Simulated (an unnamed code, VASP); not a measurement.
## One calculation of GaAs, two programs

File INCAR:

```
SYSTEM = GaAs
ALGO = Fast
EDIFF = 1E-7
ENCUT = 520
GGA = PS
ISIF = 2
ISMEAR = 0
LASPH = .True.
LCHARG = .False.
LREAL = .False.
LWAVE = .False.
NBANDS = 26
NELM = 100
PREC = Accurate
SIGMA = 0.1
```

The input KPOINTS:

```
k-points
0
Gamma
  6 6 4
  0 0 0
```

File POSCAR:

```
GaAs
1.0
    4.0326626573      0.0000000000      0.0000000000
   -2.0163313287      3.4923883061      0.0000000000
    0.0000000000      0.0000000000      6.6275504725
Ga As
2 2
Direct
    0.3333333300      0.6666666700      0.0006830000
    0.6666666700      0.3333333300      0.5006830000
    0.3333333300      0.6666666700      0.3753170000
    0.6666666700      0.3333333300      0.8753170000
```

Input for the unnamed code:

```yaml
crystal:
  lattice:
    - [4.0326626573, 0.0, 0.0]
    - [-2.0163313287, 3.4923883061, 0.0]
    - [0.0, 0.0, 6.6275504725]
  atoms:
    - { symbol: Ga, position: [0.33333333, 0.66666667, 0.000683] }
    - { symbol: Ga, position: [0.66666667, 0.33333333, 0.500683] }
    - { symbol: As, position: [0.33333333, 0.66666667, 0.375317] }
    - { symbol: As, position: [0.66666667, 0.33333333, 0.875317] }
basis:
  ecutwfc: 420
kpoints:
  mp_grid: { grid: [6, 6, 4] }
hamiltonian:
  xc: pbesol
scf:
  occupations: { method: gaussian, width: 0.1 }
output:
  forces: true
  stress: true
  eigenvalues: true
```

Alike in both runs: task single point; functional PBEsol; k mesh 6 × 6 × 4; occupations gaussian, width 0.1 eV; no spin polarisation.

|  | VASP | unnamed code |
| --- | --- | --- |
| version | VASP 6.6.1 | unnamed code |
| potentials or method | VASP PAW PBE potentials, release 64 (Ga_d, As) | scalar-relativistic, plane waves, PAW |
| plane-wave cutoff (eV) | 520 | 420 |
| valence electrons in the cell | 36 | 56 |

```tsv
	VASP	unnamed code	unnamed code less VASP
gap on the k mesh at the Fermi level (eV)	0.23	0.22	-0.012
least direct gap on the mesh (eV)	0.23	0.22	-0.012
pressure (GPa)	-1.8	-1.9	-0.13
largest component of the traceless stress (GPa)	0.06	0.06	-0.002
rms of the force components (eV/Å)	0.006	0.005	-0.0006
```

Atom by atom the forces differ by 0.001 eV/Å (rms over components). The functional is the same, so the differences come from potentials, cutoffs and numerics. The two sets of potentials don't hold the same shells in valence.

Caveats: the PAW data sets were made with another functional, which shifts forces and pressure a little (VASP).

How long it took:

|  | unnamed code | VASP |
| --- | --- | --- |
| wall time | 13 s | not given |
| run on | 1 thread | 1 core |
| processor | not recorded | AMD EPYC 9R45 (Zen 5) |
| launch command | `dft run input.yaml --threads 1 --pin off --max-ram 1331MiB --backend cpu --events-out ev --progress --plain --runs-dir out` | `mpirun -np 1 vasp_std > vasp.out` |

Each time is that of a single run on a shared host, so it is rough. A run may also have computed things that aren't shown. The unnamed code was a development build. These times show the scale of the cost.
